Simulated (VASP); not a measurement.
# FeBiO3 (R-3m) in VASP: further runs

The runs below take FeBiO3 through single point, with PBE.

Program: VASP 6.6.1. These are calculated values, not measurements. Logs are shortened: lines on timing, memory, paths and dates and some standing lists are left out, and cuts for length are marked.

## Step 1: Starting point

Symmetry: R-3m, No. 166, trigonal system. Conventional cell: a = 5.569 Å, b = 5.569 Å, c = 6.893 Å, α = 90.00°, β = 90.00°, γ = 120.00°. Around Fe (site symmetry -3m) lie 6 O at 1.98 Å. Bi (site symmetry -3m) has 12 O at 2.78 to 2.80 Å as nearest neighbours. O (site symmetry 2/m) has 2 Fe at 1.98 Å as nearest neighbours.

Measurements of this composition are mostly on another form, of space group No. 161.

## Step 2: Single point, PBE, collinear spin, typed start

Contents of INCAR:

```
PREC = Accurate
ENCUT = 520
EDIFF = 1E-7
ISMEAR = 0
SIGMA = 0.1
LREAL = False
LASPH = True
NELM = 150
ALGO = Normal
ISIF = 2
LWAVE = False
LCHARG = True
ISPIN = 2
MAGMOM = 4 0 0 0 0
LORBIT = 11
LMAXMIX = 4
GGA = PE
LELF = True
LVHAR = True
NBANDS = 32
```

Contents of KPOINTS:

```
Automatic mesh
0
Gamma
  6 6 6
```

Contents of POSCAR:

```
FeBiO3
1.0
    2.7847130000      1.6077550000      2.2975620000
   -2.7847130000      1.6077550000      2.2975620000
    0.0000000000     -3.2155100000      2.2975620000
Fe Bi O
1 1 3
Direct
    0.5000000000      0.5000000000      0.5000000000
    0.0000000000      0.0000000000      0.0000000000
    0.0000000000      0.5000000000      0.5000000000
    0.5000000000      0.0000000000      0.5000000000
    0.5000000000      0.5000000000      0.0000000000
```

Potentials or basis: VASP PAW PBE potentials, release 64 (Fe, Bi_d, O).

Started as:

```
cat potpaw_PBE.64/Fe/POTCAR potpaw_PBE.64/Bi_d/POTCAR potpaw_PBE.64/O/POTCAR > POTCAR
mpirun -np 1 vasp_std > vasp.out
```

OUTCAR:

```text
PREC = Accurate
   ENCUT = 520
   EDIFF = 1E-7
   ISMEAR = 0
   LREAL = False
   LASPH = True
   NELM = 150
   ISIF = 2
   ISPIN = 2
   LORBIT = 11
   GGA = PE

 ion  position               nearest neighbor table
   1  0.500  0.500  0.500-   3 1.98   4 1.98   4 1.98   3 1.98   5 1.98   5 1.98   2 3.41   2 3.41
                             2 3.41   2 3.41   2 3.41   2 3.41   2 3.45   2 3.45
   2  0.000  0.000  0.000-   5 2.78   5 2.78   3 2.78   3 2.78   4 2.78   4 2.78   3 2.80   3 2.80
                             4 2.80   4 2.80   5 2.80   5 2.80   1 3.41   1 3.41   1 3.41   1 3.41
   3  0.000  0.500  0.500-   1 1.98   1 1.98   2 2.78   2 2.78   2 2.80   2 2.80
   4  0.500  0.000  0.500-   1 1.98   1 1.98   2 2.78   2 2.78   2 2.80   2 2.80
   5  0.500  0.500  0.000-   1 1.98   1 1.98   2 2.78   2 2.78   2 2.80   2 2.80

  LATTYP: Found a trigonal (rhomboedric) cell.
 ALAT       =     3.9519989504
 COS(alpha) =     0.0069814833

  Lattice vectors:

 A1 = (   2.7847130000,   1.6077550000,   2.2975620000)
 A2 = (  -2.7847130000,   1.6077550000,   2.2975620000)
 A3 = (   0.0000000000,  -3.2155100000,   2.2975620000)

Analysis of symmetry for initial positions (statically):
=====================================================================
 Subroutine PRICEL returns:
 Original cell was already a primitive cell.

 Routine SETGRP: Setting up the symmetry group for a
 trigonal (rhombohedral) supercell.

 Subroutine GETGRP returns: Found 12 space group operations
 (whereof 12 operations were pure point group operations)
 out of a pool of 12 trial point group operations.

The static configuration has the point symmetry D_3d.

Analysis of symmetry for dynamics (positions and initial velocities):
=====================================================================
 Subroutine PRICEL returns:
 Original cell was already a primitive cell.

 Routine SETGRP: Setting up the symmetry group for a
 trigonal (rhombohedral) supercell.

 Subroutine GETGRP returns: Found 12 space group operations
 (whereof 12 operations were pure point group operations)
 out of a pool of 12 trial point group operations.

The dynamic configuration has the point symmetry D_3d.

Analysis of structural, dynamic, and magnetic symmetry:
=====================================================================
 Subroutine PRICEL returns:
 Original cell was already a primitive cell.

 Routine SETGRP: Setting up the symmetry group for a
 trigonal (rhombohedral) supercell.

 Subroutine GETGRP returns: Found 12 space group operations
 (whereof 12 operations were pure point group operations)
 out of a pool of 12 trial point group operations.

The overall configuration has the point symmetry D_3d.

 Subroutine INISYM returns: Found 12 space group operations
[... 134 lines left out ...]
 spin polarized calculation
 Gauss-broadening in eV      SIGMA  =   0.10
  energy-cutoff  :      520.00
  volume of cell :       61.72
 maximum number of plane-waves:      1689
 NGX is ok and might be reduce to    30
   NGX = 15   NGY = 15   NGZ = 15

 number of electron      40.9999999 magnetization       3.3910825

 Free energy of the ion-electron system (eV)
  ---------------------------------------------------
  ext. energy  EPLUGINS =         0.00000000
  ---------------------------------------------------
  free energy    TOTEN  =       -32.14576477 eV

  energy without entropy =      -32.13237288  energy(sigma->0) =      -32.13906883

 E-fermi :   7.1727     XC(G=0): -11.5536

 val. band max:        7.1643260086   @ k =  -0.3333  -0.3333   0.1667
 cond. band min:       7.1813678648   @ k =  -0.3333   0.3333   0.1667
 fundamental gap:      0.0170418563
 Fermi energy:         7.1727193763

 spin component 1

 k-point     1 :       0.0000    0.0000    0.0000
  band No.  band energies     occupation
      1     -17.3209      1.00000
      2     -17.3209      1.00000
      3     -17.2609      1.00000
      4     -17.2578      1.00000
      5     -17.2578      1.00000
      6     -12.7012      1.00000
[... 829 lines left out ...]
     31      19.2984      0.00000
     32      20.6273      0.00000

 [... further k-points ...]

 spin component 2

 k-point     1 :       0.0000    0.0000    0.0000
  band No.  band energies     occupation
      1     -17.3182      1.00000
      2     -17.3182      1.00000
      3     -17.2607      1.00000
      4     -17.2586      1.00000
      5     -17.2586      1.00000
      6     -12.5362      1.00000
[... 829 lines left out ...]
     31      19.5637      0.00000
     32      20.6951      0.00000

 [... further k-points ...]
[... 5 lines left out ...]
  --------------------------------------------------------------------------------------
  -------------------------------------------------------------------------------------
  Total       -3.4145189     -3.4145197     -3.7909363      0.0000000     -0.0000000      0.0000000
  in kB      -88.6382758    -88.6382978    -98.4097815      0.0000000     -0.0000000      0.0000000
  external PRESSURE =     -91.8954517 kB  Pullay stress =       0.0000000 kB

 VOLUME and BASIS-vectors are now :
 -----------------------------------------------------------------------------
  energy-cutoff  :      520.00
  volume of cell :       61.72
      direct lattice vectors                 reciprocal lattice vectors
     2.784713000  1.607755000  2.297562000     0.179551717  0.103664219  0.145081322
    -2.784713000  1.607755000  2.297562000    -0.179551717  0.103664219  0.145081322
     0.000000000 -3.215510000  2.297562000     0.000000000 -0.207328438  0.145081322

 POSITION                                       TOTAL-FORCE (eV/Angst)
 -----------------------------------------------------------------------------------
      0.00000      0.00000      3.44634        -0.000000     -0.000000      0.000000
      0.00000      0.00000      0.00000        -0.000000      0.000000     -0.000000
     -1.39236     -0.80388      2.29756        -0.000000     -0.000000      0.000000
      1.39236     -0.80388      2.29756        -0.000000      0.000000     -0.000000
      0.00000      1.60776      2.29756         0.000000      0.000000     -0.000000
 -----------------------------------------------------------------------------------
    total drift:                               -0.000000      0.000000      0.000000

  FREE ENERGIE OF THE ION-ELECTRON SYSTEM (eV)
  ---------------------------------------------------
  free  energy   TOTEN  =       -32.1457647746 eV

  energy  without entropy=      -32.1323728787  energy(sigma->0) =      -32.13906883

 total charge

# of ion       s       p       d       tot
------------------------------------------
    1        0.379   0.576   6.045   7.000
    2        1.666   0.684   9.962  12.311
    3        1.578   3.363   0.000   4.941
    4        1.578   3.363   0.000   4.941
    5        1.578   3.363   0.000   4.941
--------------------------------------------------
tot          6.780  11.348  16.007  34.135

 magnetization (x)

# of ion       s       p       d       tot
------------------------------------------
    1        0.022   0.026   2.982   3.030
    2        0.002  -0.001   0.000   0.001
    3        0.010   0.076   0.000   0.086
    4        0.010   0.076   0.000   0.086
    5        0.010   0.076   0.000   0.086
--------------------------------------------------
tot          0.055   0.252   2.983   3.290
```

OSZICAR:

```text
N       E                     dE             d eps       ncg     rms          rms(c)
DAV:   1     0.459209844022E+03    0.45921E+03   -0.19509E+04  4128   0.154E+03
DAV:   2     0.158211829399E+02   -0.44339E+03   -0.41023E+03  4368   0.442E+02
DAV:   3    -0.401356927138E+02   -0.55957E+02   -0.54330E+02  4872   0.163E+02
DAV:   4    -0.420854569135E+02   -0.19498E+01   -0.19448E+01  4704   0.330E+01
DAV:   5    -0.421551867135E+02   -0.69730E-01   -0.69722E-01  6096   0.600E+00    0.275E+01
DAV:   6    -0.519373204990E+02   -0.97821E+01   -0.22407E+02  5464   0.103E+02    0.709E+01
DAV:   7    -0.320290006525E+02    0.19908E+02   -0.37227E+01  5128   0.992E+01    0.782E+00
DAV:   8    -0.321897858694E+02   -0.16079E+00   -0.35685E+00  4888   0.120E+01    0.463E+00
DAV:   9    -0.321531580238E+02    0.36628E-01   -0.23187E-01  5728   0.567E+00    0.287E+00
DAV:  10    -0.321521683967E+02    0.98963E-03   -0.59158E-02  5880   0.250E+00    0.175E+00
DAV:  11    -0.321456082981E+02    0.65601E-02   -0.84602E-03  5808   0.145E+00    0.917E-01
DAV:  12    -0.321457920611E+02   -0.18376E-03   -0.17586E-03  5488   0.476E-01    0.465E-01
DAV:  13    -0.321457395400E+02    0.52521E-04   -0.11658E-03  5032   0.512E-01    0.699E-02
DAV:  14    -0.321457606458E+02   -0.21106E-04   -0.18727E-04  5352   0.941E-02    0.504E-02
DAV:  15    -0.321457683372E+02   -0.76913E-05   -0.12093E-05  5248   0.363E-02    0.469E-02
DAV:  16    -0.321457645968E+02    0.37404E-05   -0.21548E-05  5704   0.814E-02    0.109E-02
DAV:  17    -0.321457648553E+02   -0.25851E-06   -0.44209E-06  4648   0.134E-02    0.795E-03
DAV:  18    -0.321457647746E+02    0.80633E-07   -0.53630E-07  4912   0.724E-03
   1 F= -.32145765E+02 E0= -.32139069E+02  d E =-.133919E-01  mag=     3.3913
```

Wall time 87 s (1 thread of Intel Xeon Platinum 8488C (Sapphire Rapids), shared host); peak memory 0.25 GiB.

Results:

```
Free energy                                           : -32.1458 eV
Pressure                                              : -9.2 GPa
Band gap on the k mesh                                : none (metal or under the smearing width)
Net moment                                            : 3.39 μB per cell
Site moments                                          : Fe +3.03; Bi +0.00; O +0.09 μB
Valence electrons inside the program's atomic spheres : Fe 7.00; Bi 12.31; O 4.94
```

Stress tensor (GPa, compression positive):
```
-8.86  0.00  0.00
 0.00 -8.86  0.00
 0.00  0.00 -9.84
```

Caveat: spin-orbit coupling is left out, which moves the levels of the heavy elements; a cell with one magnetic atom can't hold antiferromagnetic order, which such compounds often take; semilocal functionals often make such compounds metallic where correlation or magnetic order opens a gap, which also shifts bond lengths. With open d or f shells a metallic result of PBE can be an artefact of self-interaction; +U or a hybrid may open a gap.

## Step 3: Single point, PBE, collinear spin, typed start

This run uses another cell than the first one, of 11.53 Å³/atom, 0.934 times its volume.

Contents of INCAR:

```
PREC = Accurate
ENCUT = 520
EDIFF = 1E-7
ISMEAR = 0
SIGMA = 0.1
LREAL = False
LASPH = True
NELM = 150
ALGO = Normal
ISIF = 2
LWAVE = False
LCHARG = False
ISPIN = 2
MAGMOM = 3.15 0 0 0 0
LORBIT = 11
LMAXMIX = 4
GGA = PE
NBANDS = 32
```

Contents of KPOINTS:

```
regular mesh
0
Gamma
  6 6 6
```

Changes to POSCAR since step 2:

```diff
@@ -2,5 +2,5 @@
 1.0
-    2.7847130000      1.6077550000      2.2975620000
-   -2.7847130000      1.6077550000      2.2975620000
-    0.0000000000     -3.2155100000      2.2975620000
+    2.7313764247      1.5769609140      2.2310332961
+   -2.7313764247      1.5769609140      2.2310332961
+    0.0000000000     -3.1539218281      2.2310332961
 Fe Bi O
```

Potentials or basis: VASP PAW PBE potentials, release 64 (Fe, Bi_d, O).

Started as:

```
cat potpaw_PBE.64/Fe/POTCAR potpaw_PBE.64/Bi_d/POTCAR potpaw_PBE.64/O/POTCAR > POTCAR
mpirun -np 1 vasp_std > vasp.out
```

It took 98 s on 1 thread of Intel Xeon Platinum 8488C (Sapphire Rapids), shared host; peak memory 0.24 GiB.

Results (log left out):

```yaml
Free_energy: -32.2710 eV
Pressure: 0.1 GPa
Band_gap_on_the_k_mesh: none (metal or under the smearing width)
Net_moment: 3.09 μB per cell
Site_moments: Fe +2.77; Bi -0.00; O +0.08 μB
Valence_electrons_inside_the_program's_atomic_spheres: Fe 7.20; Bi 12.35; O 4.97
```

Levels at points of the mesh, in eV from the Fermi level:
Spin up:
| k point | band 19 | band 20 | band 21 | band 22 | band 23 | band 24 | band 25 | band 26 |
| --- | --- | --- | --- | --- | --- | --- | --- | --- |
| (0.00, 0.00, 0.00) | -3.04 | -3.04 | -3.04 | -2.29 | -2.29 | 4.04 | 4.05 | 4.05 |
| (0.50, 0.00, 0.00) | -2.62 | -2.29 | -1.93 | -1.93 | -0.68 | 0.13 | 2.75 | 2.75 |
| (0.50, 0.50, 0.00) | -1.70 | -1.70 | -1.34 | -1.32 | 1.17 | 2.01 | 2.11 | 2.11 |
| (0.50, 0.50, 0.50) | -2.23 | -2.23 | -2.23 | 2.01 | 2.01 | 3.69 | 3.69 | 3.69 |
Spin down:
| k point | band 15 | band 16 | band 17 | band 18 | band 19 | band 20 | band 21 | band 22 | band 23 | band 24 |
| --- | --- | --- | --- | --- | --- | --- | --- | --- | --- | --- |
| (0.00, 0.00, 0.00) | -3.25 | -2.94 | -2.94 | -2.94 | -0.84 | -0.84 | -0.84 | 0.53 | 0.53 | 4.10 |
| (0.50, 0.00, 0.00) | -3.64 | -2.77 | -2.76 | -2.43 | -0.83 | -0.54 | 0.45 | 0.45 | 0.53 | 2.25 |
| (0.50, 0.50, 0.00) | -4.50 | -4.50 | -4.29 | -2.01 | 0.51 | 0.51 | 0.91 | 1.15 | 1.22 | 2.21 |
| (0.50, 0.50, 0.50) | -5.85 | -2.05 | -2.05 | -2.05 | 0.39 | 0.39 | 0.39 | 3.87 | 3.87 | 3.87 |

Caveat: spin-orbit coupling is left out, which moves the levels of the heavy elements; a cell with one magnetic atom can't hold antiferromagnetic order, which such compounds often take; semilocal functionals often make such compounds metallic where correlation or magnetic order opens a gap, which also shifts bond lengths. With open d or f shells a metallic result of PBE can be an artefact of self-interaction; +U or a hybrid may open a gap.
